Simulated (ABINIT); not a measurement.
Input of an ABINIT 10.8.3 (patched build) run:

The input run.abi:

```
# Datasets
ndtset 2

# Pseudopotentials
pp_dirpath "./"
pseudos "Au.LDA_PW-JTH.xml, Sn.LDA_PW-JTH.xml"

# Structure
acell 3*1.0 Angstrom
rprim
     4.3140000000     0.0000000000     0.0000000000
    -2.1570000000     3.7360335919     0.0000000000
     0.0000000000     0.0000000000     5.5120000000
ntypat 2
znucl 79 50
natom 4
typat 1 1 2 2
xred
            0.0            0.0            1/2
            0.0            0.0            0.0
            2/3            1/3            3/4
            1/3            2/3            1/4

# Plane-wave basis
ecut 435.382180 eV
pawecutdg 32.0

# Exchange and correlation
ixc 7

# SCF cycle
nstep 80

# Output
iomode 3
prteig 0
prtebands 0
prtwf 0

# Dataset 1: electrons
kptopt1 1
ngkpt1 5 5 4
nshiftk1 1
shiftk1 0.0 0.0 0.0
nband1 30
occopt1 6
tsmear1 0.00367493
tolvrs1 1.0e-10
prtden1 1

# Dataset 2: positron in the electrons' density
positron2 1
ixcpositron2 1
getden2 1
kptopt2 0
nkpt2 1
kpt2 0.0 0.0 0.0
nband2 1
occopt2 2
occ2 1.0
posocc2 1.0
toldfe2 1.0e-7
nline2 10
nnsclo2 2
optforces2 0
optstress2 0
prtden2 0
```

Potentials or basis: JTH PAW LDA v2.0.

The run is started by

```console
$ abinit run.abi > log 2>&1
```

What does it give for the positron lifetime, one positron a cell?

213 ps.

Predict the positron lifetime, core in the independent-particle model.

194 ps.

Predict the positron lifetime.

193 ps.

What does it give for the band gap on the k mesh?

None (metal or under the smearing width).

Caveat: the PAW basis is incomplete for the positron. Spin-orbit coupling is left out, which matters for the levels of Au.

The ABINIT run behind this (4 atoms in its input) took 67 s (wall time) on one thread of Intel Xeon 6975P-C (Granite Rapids). The host was shared with other jobs, which can slow a run.
